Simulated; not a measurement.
What a change of settings does to a run on HfRu

The cell is COD entry 1523508, as deposited and not checked against the literature; nothing was relaxed.

First run: DFT, PBEsol, PAW with the program's default frozen-core files, scalar-relativistic.

Command: `dft run input.yaml --threads 1 --pin off --max-ram 2048MiB --backend cpu --events-out ev --progress --plain --runs-dir out` The run took 2.7 s on 1 thread of AMD EPYC 9R45 96-Core Processor (Zen 5), on a shared host, peak memory 0.49 GiB.

```yaml
crystal:
  lattice:
    - [3.225, 0.0, 0.0]
    - [0.0, 3.225, 0.0]
    - [0.0, 0.0, 3.225]
  atoms:
    - { symbol: Hf, position: [0.0, 0.0, 0.0] }
    - { symbol: Ru, position: [0.5, 0.5, 0.5] }
kpoints:
  mp_grid: { grid: [11, 11, 11] }
  band_path:
    path:
      - [0.0, 0.0, 0.0]
      - [0.0, 0.5, 0.0]
      - [0.5, 0.5, 0.0]
      - [0.0, 0.0, 0.0]
      - [0.5, 0.5, 0.5]
      - [0.0, 0.5, 0.0]
      - [0.5, 0.5, 0.5]
      - [0.5, 0.5, 0.0]
    npoints: 5
scf:
  occupations: { method: fermi_dirac, width: 0.08 }
hamiltonian:
  xc: pbesol
  pseudopotentials: { kind: paw }
output:
  forces: true
  stress: true
  eigenvalues: true
  efg: { contact_densities: true }
```

Result: converged; pressure -3.04 GPa; no gap on the k mesh; 7 SCF iterations.

Spin–orbit coupling is left out, though it moves levels of the heavy atoms by tenths of an eV or more.

A second input differs as follows:

```diff
@@ -21,5 +21,5 @@
     npoints: 5
 scf:
-  occupations: { method: fermi_dirac, width: 0.08 }
+  max_iter: 75
 hamiltonian:
   xc: pbesol
```

Question: What is wrong with it, and what does the program do?

Answer: The fault is no occupation method. The run refused before any iteration. The log ends:
```
Error: YAML parse error: `scf.occupations.method` is required: fixed only where the cell keeps a band gap throughout the run, explicit beside scf.occupations.values (under evaluate: without them), else a smearing such as fermi_dirac (scf.occupations.width is optional; its entry in the input reference gives the default)
```
